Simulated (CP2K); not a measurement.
Runs of CP2K 2026.2 on SiRu. It takes space group Pm-3m (No. 221, cubic). The conventional cell has a = 2.916 Å, b = 2.916 Å, c = 2.916 Å, α = 90.00°, β = 90.00°, γ = 90.00°. Ru (site symmetry m-3m) has 8 Si at 2.53 Å as nearest neighbours. Si (site symmetry m-3m) is surrounded by 8 Ru at 2.53 Å. The cell comes from a database or a generator and needn't be the stable form of this composition.

```tsv
task	level	potentials or basis	EPS_DEFAULT	points a segment of the path (NPOINTS)	bands added on the path	gap on the mesh (eV)	pressure (GPa)
single point	WC	POTENTIAL_UZH Ru GTH-PBE-q16, Si GTH-PBE-q4; TZVP-MOLOPT-PBE-GTH basis	1.0E-9	-	-	none	3.4
single point	OLYP	POTENTIAL_UZH Ru GTH-PBE-q16, Si GTH-PBE-q4; TZVP-MOLOPT-PBE-GTH basis	1.0E-9	-	-	none	(a)
band structure	LDA	POTENTIAL_UZH Ru GTH-PBE-q16, Si GTH-PBE-q4; TZVP-MOLOPT-PBE-GTH basis	1.0E-9	8	6	none	-0.4
band structure	PBEsol	POTENTIAL_UZH Ru GTH-PBE-q16, Si GTH-PBE-q4; TZVP-MOLOPT-PBE-GTH basis	1.0E-9	8	6	none	2.0
single point	PBE	POTENTIAL_UZH Ru GTH-PBE-q16, Si GTH-PBE-q4; TZVP-MOLOPT-PBE-GTH basis	1.0E-9	-	-	none	7.4
single point	PW91	POTENTIAL_UZH Ru GTH-PBE-q16, Si GTH-PBE-q4; TZVP-MOLOPT-PBE-GTH basis	1.0E-9	-	-	none	8.3
band structure	r2SCAN	POTENTIAL_UZH Ru GTH-PBE-q16, Si GTH-PBE-q4; TZVP-MOLOPT-PBE-GTH basis	1.0E-9	8	6	none	(b)
```

Alike in all rows: no spin polarisation; cell as given; k mesh 9 × 9 × 9; smearing fermi-dirac 0.05 eV.

Q: Estimate the missing entries.

A: (a) 0.5; (b) 2.2.

Caveats: the basis of atomic orbitals isn't converged, which shifts pressures, moduli and gaps; the potentials were made for another functional, which shifts forces and pressure (some runs).

A k mesh can miss the band edges, and the runs leave out spin-orbit coupling on Ru.

A gap of «none» marks a metal or a gap under the smearing width.

Wall times with 2 atoms in the input: PBE single point, 42 s; WC single point, 42 s; PBEsol band structure, 45 s; LDA band structure, 46 s; OLYP single point, 47 s; PW91 single point, 52 s; r2SCAN band structure, 1.7 min. They ran on one thread of Intel Xeon 6975P-C (Granite Rapids). Launch command of the longest: `OMP_NUM_THREADS=1 cp2k.psmp -i siru_bands.inp -o siru_bands.out`. This isn't a like-for-like benchmark. The hosts were shared, so the times are rough.
